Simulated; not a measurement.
## CsGeBr₃: do energies and stresses tell the same story?

These are results of DFT PBE, scalar-relativistic, plane waves, PAW, not measurements.

Settings: cutoff 420 eV, Γ-centred mesh 6×6×6 on the computed 5-atom cell, Gaussian smearing of 0.02 eV; no spin polarisation.

Relaxed cell: Pm-3m, a = 5.608 Å, b = 5.608 Å, c = 5.608 Å, α = 90.00°, β = 90.00°, γ = 90.00°, 5 atoms in the primitive cell. Whether it is the stable form of this composition wasn't checked.

Energies at zero smearing and pressures from the stress tensor, at volumes with shape and atoms relaxed:
```csv
V (Å³/atom),E − E(first) (meV/atom),P (GPa)
31.034,0.00,3.91
32.092,-21.63,2.68
33.150,-35.81,1.64
34.208,-43.69,0.77
35.266,-46.23,0.02
36.324,-44.25,-0.61
37.382,-38.44,-1.14
38.793,-25.74,-1.72
```

**Question.** Check P = −dE/dV between neighbouring volumes, and get the bulk modulus from the pressures alone.

**Answer.** With 1 eV/Å³ = 160.2 GPa:
| middle V (Å³/atom) | −ΔE/ΔV (GPa) | mean P (GPa) |
| --- | --- | --- |
| 31.563 | 3.276 | 3.293 |
| 32.621 | 2.147 | 2.162 |
| 33.679 | 1.193 | 1.205 |
| 34.737 | 0.385 | 0.395 |
| 35.795 | -0.300 | -0.291 |
| 36.853 | -0.880 | -0.873 |
| 38.087 | -1.443 | -1.432 |

The two differ by 0.02 GPa at most. The mean of two end pressures misses the average over a step by about ΔV² P″/12, up to 0.02 GPa here; with that taken off 0.00 GPa remains. Around V = 35.266 Å³/atom, the two neighbours give B = −V ΔP/ΔV = 35.266 × 1.37 / 2.116 = 22.9 GPa, against B0 = 22.6 GPa from the Birch–Murnaghan fit of the energies.

Symmetry holds off the tilts and polar distortions that many cubic perovskites undergo.

Wall time of the runs with 5 atoms in the input, where recorded: PBE single point (8 runs), 3.8 to 42 s each on one thread of Intel Xeon Platinum 8488C (Sapphire Rapids); PBE cell relaxation, 31 s on one thread of Arm Neoverse V2. Launch command: `dft run input.yaml --threads 1 --pin off --max-ram 2560MiB --backend cpu --events-out ev --progress --plain --runs-dir out`. Each time covers all that its run computed. The hosts were shared, so the times are rough. The program was a development build.
